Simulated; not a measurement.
YbMn2Sb2:

```xyz
5
Lattice="4.5220 0.0000 0.0000 -2.2610 3.9162 0.0000 0.0000 0.0000 7.4390" Properties=species:S:1:pos:R:3 pbc="T T T"
Yb    0.0000    0.0000    0.0000
Sb    2.2610    1.3054    5.5049
Sb    0.0000    2.6108    1.9341
Mn    2.2610    1.3054    2.8268
Mn    0.0000    2.6108    4.6122
```

Base run:

```yaml
Program: an electronic-structure code
Functional: PBEsol
Potentials_or_basis: built-in PAW
Cutoff: "420 eV (not typed: the program's choice for these potentials)"
k_mesh: 7 × 7 × 4
Occupations: fermi-dirac, width 0.05 eV
Spin: no spin polarisation
```

Its results: band gap on the k mesh none (metal or under the smearing width); pressure -14.3 GPa; largest force 1.359 eV/Å.

**Question.** The run is repeated on the same cell with these changes: spin from no spin polarisation to collinear spin, ferrimagnetic start. What comes out?

**Answer.** Band gap on the k mesh none (metal or under the smearing width); pressure -5.0 GPa; net moment 0.00 μB per cell; site moments Yb +0.00; Sb -0.00, +0.00; Mn -3.83, +3.83 μB; largest force 0.099 eV/Å.

Caveats: without U or exact exchange the f levels are misplaced, which can close gaps and shift moments and volumes; the PAW data sets come from PBE, with cores solved anew for the run's functional, which leaves a small shift of forces and pressure; forces of over 1 eV/Å show positions far from the minimum, so gaps and moduli don't describe the material at rest (some runs); spin-orbit coupling is left out, which moves the levels of the heavy elements (some runs).

Cost: of two timed runs behind this (PBEsol single point; inputs of 5 atoms), the shorter took 21 s of wall time and the longer 81 s, on one thread of Intel Xeon at 2.3 GHz. Launch command: `dft run input.yaml --threads 1 --pin off --max-ram 3584MiB --backend cpu --events-out ev --progress --plain --runs-dir out`. The hosts were shared, and the program was a development build.
